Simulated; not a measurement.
**PbO (Litharge) under changes of volume**

One of the cells (19.940 Å³/atom); the others are scaled copies at fixed shape and fractional positions:

```
CELL_PARAMETERS angstrom
3.99000 0.00000 0.00000
0.00000 3.99000 0.00000
0.00000 0.00000 5.01000
ATOMIC_POSITIONS crystal
Pb 0.50000 0.00000 0.76000
Pb 0.00000 0.50000 0.24000
O 0.50000 0.50000 0.00000
O 0.00000 0.00000 0.00000
```

```yaml
Program: an electronic-structure code
Functional: SVWN5
Potentials_or_basis: built-in PAW
Cutoff: "420 eV (not typed: the program's choice for these potentials)"
k_mesh: 7 × 7 × 6
Occupations: fermi-dirac, width 0.05 eV
Spin: no spin polarisation
```

```tsv
volume (Å³/atom)	energy over the lowest point (meV/atom)	pressure (GPa)	gap on the mesh (eV)	largest force (eV/Å)
18.744	1.75	1.7	1.29	0.224
19.142	0.00	-0.3	1.33	0.077
19.541	2.96	-2.1	1.36	0.355
19.940	?	?	?	?
20.339	21.14	-5.1	1.41	0.850
20.738	35.44	-6.4	1.44	1.070
21.136	52.76	-7.5	1.46	1.274
```

**Question.** What does the run at 19.940 Å³/atom give?

**Answer.** Energy over the lowest point 10.17 meV/atom; pressure -3.7 GPa; gap on the mesh 1.39 eV; largest force 0.612 eV/Å.

Worked out: A Birch-Murnaghan fit of order 3 (a polynomial in V^(-2/3)) to the other rows has its minimum at 19.08 Å³/atom with B0 = V·E''(V) = 92 GPa and B' = 4.4 at fixed shape and positions, which overstates the stiffness. It gives 10.16 meV/atom at 19.940 Å³/atom, against the run's 10.17, and -dE/dV = -3.7 GPa, against -3.7. A straight line through the other rows of the gap, of slope 1.39 eV per unit of ln V, gives 1.38 eV, against the run's 1.39.

Energies are extrapolated to zero smearing.

Caveats: odd divisions of the mesh miss points on the zone boundary, where band edges often lie, so the gap on the mesh can be too wide; spin-orbit coupling is left out, which as a rule narrows the gap of such compounds by several tenths of an eV; the PAW data sets come from PBE, with cores solved anew for the run's functional, which leaves a small shift of forces and pressure; forces of over 1 eV/Å show positions far from the minimum, so gaps and moduli don't describe the material at rest (some runs).

A mesh can miss the band edges.

Cost: 7 timed runs behind this (SVWN5 single point; inputs of 4 atoms) took 3.5 to 5 s of wall time each (median 3.8 s), on 2 threads of Arm Neoverse N1. Launch command: `dft run input.yaml --threads 2 --pin off --max-ram 5120MiB --backend cpu --events-out ev --progress --plain --runs-dir out`. The hosts were shared with other jobs. The program was a development build.
